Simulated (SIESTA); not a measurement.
**Au in SIESTA: the effect of basis**

Crystal: Au.

```
Au
1.0
     0.00000    2.03500    2.03500
     2.03500    0.00000    2.03500
     2.03500    2.03500    0.00000
Au
1
Direct
  0.00000 0.00000 0.00000
```

Alike in all runs:

| Item | Value |
| --- | --- |
| Program | SIESTA 5.4.2 |
| Task | band structure |
| Functional | PBEsol |
| Potentials or basis | PseudoDojo 0.4 standard (PBEsol files) |
| Grid cutoff | 800 Ry |
| Energy shift | 0.003 Ry |
| k mesh | 11 × 11 × 11 |
| Occupations | fermi-dirac, width 0.05 eV |
| Spin | no spin polarisation |

```csv
basis,pressure (GPa)
SZ,?
SZP,-1.2
DZ,-2.6
DZP,3.2
TZP,2.0
TZDP,2.4
```

What does the run with basis SZ give?

Pressure 30.3 GPa.

Caveats: short orbitals over semicore shells can move pressures by several GPa; the basis of atomic orbitals isn't converged, which shifts pressures, moduli and gaps; the basis has no polarisation orbitals (some runs); the pressure on the cell as given is tens of GPa (some runs).

Cost: 6 timed runs behind this (PBEsol band structure) needed 3.5 to 29 s of wall time each (median 12 s), on one thread of Arm Neoverse V1. Launch command of the longest: `siesta < Au.fdf > Au.out 2>&1`. The hosts were shared, so the times are rough.
